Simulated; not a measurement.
SnAu: how the energy converges with the cutoff

SnAu, P1, a = 4.296 Å, b = 4.283 Å, c = 5.539 Å, α, β, γ = 89.9°, 89.7°, 120.4°. The program: PBE, PAW, cutoff varied, Γ-centred 8×8×6 mesh on 4 atoms, Gaussian smearing 0.10 eV; no spin polarisation. Single points at one geometry with displaced atoms, the cutoff alone changed; ΔE is the energy at zero smearing over the run at 600 eV. The runs up to 350 eV lie under the cutoff recommended for these PAW datasets.

```tsv
cutoff (eV)	ΔE (meV/atom)
200	7334.62
250	939.20
300	80.20
350	6.74
420	?
```

Problem. Assume ΔE falls exponentially with the cutoff, fit y = ln ΔE against x, the cutoff in eV, to the other rows, and predict the missing value.

Solution. y = 8.900, 6.845, 4.385, 1.908. Means x = 275.0, y = 5.5095; Σ(Δx)² = 12500, ΣΔxΔy = -585.9; the slope is their ratio. y = 18.40 − 0.04687 x, a factor of ten per 49 eV. At 420 eV this gives ΔE = 0.28 meV/atom. The run gave 1.69, a ratio of 0.17. Between neighbouring rows the decay runs from a factor of ten per 46 eV to one per 117 eV, so one exponential is only a rough guide. The fast fall gives way to a slow tail, so a fit to low cutoffs promises convergence too early.

Cost: 6 runs of about 4 core-minutes in all, on Arm Neoverse V2 (shared hosts).